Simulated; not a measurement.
## VPO5: field gradients at two levels of theory

Cell: a computed structure from the Materials Project (it need not be an observed phase), atoms as given.

```yaml
crystal:
  lattice:
    - [4.78850, 0.00000, 0.00000]
    - [-0.01813, 6.15555, 0.00000]
    - [-0.01325, -0.00127, 6.16074]
  atoms:
    - { symbol: V, position: [0.77620, 0.26214, 0.24967] }
    - { symbol: V, position: [0.22384, 0.75272, 0.75013] }
    - { symbol: P, position: [0.49990, 0.75809, 0.25015] }
    - { symbol: P, position: [0.50036, 0.25688, 0.74989] }
    - { symbol: O, position: [0.88848, 0.75726, 0.75014] }
    - { symbol: O, position: [0.70073, 0.56378, 0.26804] }
    - { symbol: O, position: [0.68173, 0.96353, 0.23187] }
    - { symbol: O, position: [0.69107, 0.24594, 0.54953] }
    - { symbol: O, position: [0.69261, 0.28123, 0.94923] }
    - { symbol: O, position: [0.30881, 0.73578, 0.05013] }
    - { symbol: O, position: [0.30795, 0.76840, 0.44992] }
    - { symbol: O, position: [0.29898, 0.45137, 0.73470] }
    - { symbol: O, position: [0.31779, 0.05176, 0.76618] }
    - { symbol: O, position: [0.11156, 0.25813, 0.25042] }
```

Sites (sets of like atoms) are named by element and the number of their first atom in this list.

First run. The numbers come from a DFT calculation (PBE, plane waves and PAW, scalar-relativistic, 420 eV cutoff, Γ-centred 5×4×4 k-points, Fermi–Dirac smearing 0.02 eV).

| site | atom | V_zz (10²¹ V/m²) | η |
| --- | --- | --- | --- |
| V1 | 1 | -0.27 | 0.18 |
| V2 | 2 | -0.25 | 0.29 |
| P3 | 3 | 0.94 | 0.10 |
| P4 | 4 | 0.92 | 0.11 |
| O5 | 5 | 0.46 | 0.05 |
| O6 | 6 | 10.62 | 0.11 |
| O7 | 7 | 10.92 | 0.05 |
| O8 | 8 | 10.82 | 0.07 |
| O9 | 9 | 10.75 | 0.08 |
| O10 | 10 | 10.78 | 0.07 |
| O11 | 11 | 10.80 | 0.07 |
| O12 | 12 | 10.62 | 0.09 |
| O13 | 13 | 10.94 | 0.04 |
| O14 | 14 | 0.45 | 0.02 |

Second run. The same atoms and settings, except that the functional is r2SCAN and the cutoff is 500 eV.

**Question.** What does the second run give?

**Answer.** 

```tsv
site	atom	V_zz	η	change of V_zz
V1	1	0.067	0.46	+0.33
V2	2	0.11	0.81	+0.36
P3	3	0.89	0.12	-0.05
P4	4	0.88	0.13	-0.04
O5	5	0.96	0.02	+0.50
O6	6	10.85	0.13	+0.23
O7	7	11.15	0.06	+0.23
O8	8	11.05	0.09	+0.23
O9	9	10.98	0.10	+0.23
O10	10	11.01	0.09	+0.23
O11	11	11.03	0.09	+0.23
O12	12	10.85	0.12	+0.23
O13	13	11.17	0.06	+0.23
O14	14	0.95	0.01	+0.50
```

The largest change of V_zz is on O5, from 0.46 to 0.96. In per cent, |V_zz| changes by -5 on P, +2 on O (all sites that start above 0.5). On V2 V_xx and V_yy change places (or their axes turn by over 50°), so the two values of η hide a larger change. V_zz changes sign on V1 (axis turned by 28°), V2 (axis turned by 33°).

For the first run: The largest force is 1.3 eV/Å, so the atoms aren't at the calculated equilibrium and relaxing them would move these values.
For the second run: At this cell the r2SCAN pressure is -8 GPa, so with r2SCAN the cell would shrink if it were relaxed. The entry's cell may itself be off. The largest force is 1.9 eV/Å, so the atoms aren't at the calculated equilibrium and relaxing them would move these values.

Of two timed runs behind this (inputs of 14 atoms), the shorter took 70 s of wall time and the longer 2 min, on one thread of Arm Neoverse V2. Launch command: `dft run input.yaml --threads 1 --pin off --max-ram 2560MiB --backend cpu --events-out ev --progress --plain --runs-dir out`. The hosts were shared, so the times are rough. The program was a development build.
